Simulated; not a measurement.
## Telling polymorphs of Li3SbS3 apart by ³³S

Computed with an electronic-structure code: DFT, PBE, plane waves and PAW, scalar-relativistic, 420 eV cutoff. Q(³³S) = -69.40 mb, I = 3/2. The cells come from the Materials Project (computed, not necessarily observed phases), with the atoms as given. Spin–orbit coupling is left out.

Question: A calculated ³³S parameter set reads: |C_Q| = 19.1 MHz, η = 0.06. Which structure does it belong to?
A.
Li3SbS3
Space group P2_13 (No. 198); a = 8.2957 Å.

| site | Wyckoff | site symmetry | x | y | z |
| --- | --- | --- | --- | --- | --- |
| Li1 | 4a | .3. | 0.0191 | 0.0191 | 0.0191 |
| Li2 | 4a | .3. | 0.2096 | 0.2904 | 0.7096 |
| Li3 | 4a | .3. | 0.2150 | 0.7150 | 0.7850 |
| Sb | 4a | .3. | 0.0392 | 0.9608 | 0.4608 |
| S | 12b | 1 | 0.9985 | 0.2454 | 0.3833 |
B.
Li3SbS3
Space group R-3:H (No. 148); a = 7.1369, c = 19.4924 Å, γ = 120.00°.

| site | Wyckoff | site symmetry | x | y | z |
| --- | --- | --- | --- | --- | --- |
| Li | 18f | 1 | 0.9845 | 0.6948 | 0.3817 |
| Sb | 6c | 3. | 0.0000 | 0.0000 | 0.1815 |
| S | 18f | 1 | 0.3562 | 0.9793 | 0.4128 |

Answer: A. Li3SbS3 in P2_13 gives |C_Q| = 19.1 MHz, η = 0.06; there S has 3 Li at 2.41–2.53 Å, 1 Sb at 2.47 Å; also 2 Li at 3.25–3.28 Å. Li3SbS3 in R-3 gives |C_Q| = 14.8 MHz, η = 0.44; there S has 4 Li at 2.48–2.49 Å, 1 Sb at 2.57 Å; also 1 Sb at 3.11 Å.

Timing: of two timed runs behind this (inputs of 14 to 28 atoms), the shorter took 24 s of wall time and the longer 2.1 min, on one thread of Arm Neoverse V1 or Intel Xeon 6975P-C (Granite Rapids). Launch command: `dft run input.yaml --threads 1 --pin off --max-ram 2560MiB --backend cpu --events-out ev --progress --plain --runs-dir out`. The hosts were shared, and the program was a development build.
